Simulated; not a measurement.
The system is FeI2.

```
I Fe
1.0
     4.04000    0.00000    0.00000
    -2.02000    3.49874    0.00000
     0.00000    0.00000    6.75000
I Fe
2 1
Direct
  0.66667 0.33333 0.75000
  0.33333 0.66667 0.25000
  0.00000 0.00000 0.00000
```

```yaml
Program: an electronic-structure code
Task: relaxation of cell and atoms
Functional: RPBE
Potentials_or_basis: built-in PAW
Cutoff: "420 eV (not typed: the program's choice for these potentials)"
k_mesh: 8 × 8 × 4
Occupations: fermi-dirac, width 0.05 eV
Spin: collinear spin, ferromagnetic start
Starting_moments: "[0.0, 0.0, 3.0] μB"
```

At the start: volume 31.80 Å³/atom.

**Question.** Where does the relaxation end?

**Answer.** It ends after 17 steps and the volume is 42.76 Å³/atom (+34.5 %); space group P-3m1 (No. 164, to 0.05 Å); moment 4.00 μB per cell.

The path:
```
step  energy change (eV)  largest force (eV/Å)  volume (Å³)
   1              0.0000                0.4983        95.41
   2             -0.0831                0.3298       102.73
   3             -0.1249                0.0607       105.50
   4             -0.1444                0.0725       111.19
   5             -0.1475                0.0043       112.52
   6             -0.1477                0.0050       112.03
   7             -0.1582                0.0065       112.03
   8             -0.1641                0.0153       114.35
   9             -0.1705                0.0126       119.15
  10             -0.1711                0.0002       122.02
  11             -0.1710                0.0005       122.31
  12             -0.1738                0.0002       122.31
  13             -0.1741                0.0009       123.50
  14             -0.1741                0.0137       126.86
  15             -0.1739                0.0102       128.10
  16             -0.1739                0.0008       128.28
  17             -0.1747                0.0007       128.28
```

Final structure:
```
CELL_PARAMETERS angstrom
4.11549 0.00000 0.00000
-2.05775 3.56412 0.00000
0.00000 0.00000 8.74561
ATOMIC_POSITIONS crystal
I 0.66667 0.33333 0.81517
I 0.33333 0.66667 0.18483
Fe 0.00000 0.00000 0.00000
```

Caveat: the volume moved by over 15 %; the plane-wave basis is chosen anew once the cell has moved, so the energies of steps on either side of that aren't comparable; this functional lacks dispersion, which binds the layers, so the pressure and a relaxed spacing across them are unreliable, and here the layers came unbound; the volume moved by +34 % from the deposited cell, more than functionals usually miss; the PAW data sets come from PBE, with cores solved anew for the run's functional, which leaves a small shift of forces and pressure.

Time and hardware: the RPBE cell relaxation behind this (3 atoms in its input) took 2 min on 2 threads of Arm Neoverse V2, with a peak memory of 0.54 GiB. The command was `dft run input.yaml --threads 2 --pin off --max-ram 5632MiB --backend cpu --events-out ev --progress --plain --runs-dir out`. The host was shared, and the program was a development build.
